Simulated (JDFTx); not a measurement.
CuO (Tenorite):

```xyz
4
Lattice="2.3447 -1.7134 0.0000 2.3447 1.7134 0.0000 -0.8606 0.0000 5.0594" Properties=species:S:1:pos:R:3 pbc="T T T"
Cu    0.7420   -0.8457    2.5297
Cu    1.1723    0.8457    0.0000
O     1.6421    0.2841    3.8133
O     2.0724   -0.2841    1.2836
```

```yaml
Program: JDFTx 1.7.0 (patched build)
Task: single point
Functional: PBEsol
Potentials_or_basis: PseudoDojo-SR-PBEsol-0.4.1-standard with smoothed tails
Cutoff: 1252 eV
Density_cutoff: 10014 eV
k_mesh: 10 × 10 × 5
Occupations: fermi-dirac, width 0.05 eV
Spin: no spin polarisation
```

On this cell: pressure -2.9 GPa; largest force 0.765 eV/Å; band gap on the k mesh none (metal or under the smearing width).

The same run follows on a disturbed copy (atoms moved at random, drawn with an rms of 0.05 Å):

```
Cu O
1.0
     2.34465   -1.71340    0.00000
     2.34465    1.71340    0.00000
    -0.86055    0.00000    5.05944
Cu O
2 2
Direct
  0.50570 0.99000 0.49524
  0.01154 0.50101 0.99728
  0.40012 0.57752 0.76099
  0.57635 0.41408 0.25814
```

What changes?

The energy (extrapolated to zero smearing) moves by +18.9 meV/atom; pressure -2.1 GPa; largest force 1.565 eV/Å; band gap on the k mesh none (metal or under the smearing width).

Forces in eV/Å, atoms in the order of the input:
```
Cu  -0.205  0.228  0.819
Cu  -1.068  0.489  0.772
O    0.865 -0.844 -0.995
O    0.409  0.126 -0.597
```

Stress tensor (GPa, compression positive):
```
-2.09  0.01 -1.96
 0.01 -0.35  0.66
-1.96  0.66 -3.86
```

Caveats: the run has no spin polarisation; semilocal functionals often make such compounds metallic where correlation or magnetic order opens a gap, which also shifts bond lengths.

Run times: of two timed runs behind this (PBEsol single point; inputs of 4 atoms), the shorter took 11 min of wall time and the longer 17 min, on one thread of Arm Neoverse V2 or Intel Xeon 6975P-C (Granite Rapids). Launch command: `jdftx -c 1 -i CuO.in -o CuO.out`. The hosts were shared with other jobs.
